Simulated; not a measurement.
**ScF3 under changes of volume**

One of the cells (16.150 Å³/atom); the others are scaled copies at fixed shape and fractional positions:

```
Sc F
1.0
     4.01245    0.00000    0.00000
     0.00000    4.01245    0.00000
     0.00000    0.00000    4.01245
Sc F
1 3
Direct
  0.00000 0.00000 0.00000
  0.00000 0.00000 0.50000
  0.00000 0.50000 0.00000
  0.50000 0.00000 0.00000
```

```yaml
Program: an electronic-structure code
Functional: r2SCAN
Potentials_or_basis: built-in PAW
Cutoff: "500 eV (not typed: the program's choice for these potentials)"
k_mesh: 7 × 7 × 7
Occupations: fermi-dirac, width 0.05 eV
Spin: no spin polarisation
```

```csv
volume (Å³/atom),energy over the lowest point (meV/atom),pressure (GPa),gap on the mesh (eV)
15.181,?,?,?
15.504,15.20,6.0,7.32
15.827,5.61,3.6,7.20
16.150,0.69,1.4,7.09
16.473,0.00,-0.6,6.98
16.796,3.09,-2.4,6.86
17.119,9.57,-4.0,6.76
```

Task: What does the run at 15.181 Å³/atom give?

Result: Energy over the lowest point 30.01 meV/atom; pressure 8.7 GPa; gap on the mesh 7.43 eV.

Worked out: A Birch-Murnaghan fit of order 3 (a polynomial in V^(-2/3)) to the other rows has its minimum at 16.37 Å³/atom with B0 = V·E''(V) = 98 GPa and B' = 4.4. It gives 30.03 meV/atom at 15.181 Å³/atom, against the run's 30.01, and -dE/dV = 8.7 GPa, against 8.7. A straight line through the other rows of the gap, of slope -5.67 eV per unit of ln V, extrapolates to 7.44 eV, against the run's 7.43.

Energies are extrapolated to zero smearing.

Caveats: odd divisions of the mesh miss points on the zone boundary, where band edges often lie, so the gap on the mesh can be too wide; the PAW data sets come from PBE, with cores solved anew for the run's functional, which leaves a small shift of forces and pressure.

A mesh can miss the band edges.

Time and hardware: 7 timed runs behind this (r2SCAN single point; inputs of 4 atoms) took 2.1 to 2.9 s of wall time each (median 2.1 s), on 2 threads of Arm Neoverse V1. Launch command: `dft run input.yaml --threads 2 --pin off --max-ram 5120MiB --backend cpu --events-out ev --progress --plain --runs-dir out`. The hosts were shared with other jobs. The program was a development build.
